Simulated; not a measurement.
GaNi, one cell by several methods

```xyz
2
Lattice="2.8776 0.0000 0.0000 0.0000 2.8776 0.0000 0.0000 0.0000 2.8776" Properties=species:S:1:pos:R:3 pbc="T T T"
Ga    0.0000    0.0000    0.0000
Ni    1.4388    1.4388    1.4388
```

Atoms are numbered in the order listed.

Conventional cell: a = 2.878 Å, b = 2.878 Å, c = 2.878 Å, α = 90.00°, β = 90.00°, γ = 90.00°. Ga (atom 1) has 8 Ni at 2.49 Å as nearest neighbours. Around Ni (atom 2) lie 8 Ga at 2.49 Å.

Structure from Materials Project entry mp-1941 (possibly hypothetical), not relaxed further.

Spin polarisation is left out, and whether a magnetic state lies lower isn't shown here.

Levels of theory: DFT, PBE, PAW with the program's default frozen-core files, scalar-relativistic; DFT, PBE, all-electron LAPW, scalar-relativistic.

For PAW: a Γ-centred 14×14×14 k mesh, Fermi–Dirac smearing of 0.05 eV, cutoff 420 eV, no spin polarisation. LAPW targets a basis error of 0.25 meV/atom. The runs share mesh, smearing and spin set-up. Plane-wave (PAW) pressures include the program's estimate of the Pulay term.

Stress and pressure are positive in compression.

Levels count from the Fermi level.

PAW results:

```csv
quantity,PAW
pressure (GPa),7.10
highest filled level at Γ (eV),-1.436
lowest empty level at Γ (eV),4.931
highest filled level at X (eV),-0.644
lowest empty level at X (eV),10.259
highest filled level at M (eV),-0.972
lowest empty level at M (eV),1.498
```

**Question.** What does LAPW (all electrons) give for the same quantities?

**Answer.** 
```
                      quantity    LAPW
                pressure (GPa)    7.15
highest filled level at Γ (eV)  -1.435
  lowest empty level at Γ (eV)   4.928
highest filled level at X (eV)  -0.644
  lowest empty level at X (eV)  10.270
highest filled level at M (eV)  -0.972
  lowest empty level at M (eV)   1.499
```

Time and hardware: of two timed runs behind this (inputs of 2 atoms), the shorter needed 24 s of wall time and the longer 47 s, on one thread of Arm Neoverse V1. Launch command: `dft run input.yaml --threads 1 --pin off --max-ram 2048MiB --backend cpu --events-out ev --progress --plain --runs-dir out`. The hosts were shared, so the times are rough. The program was a development build.
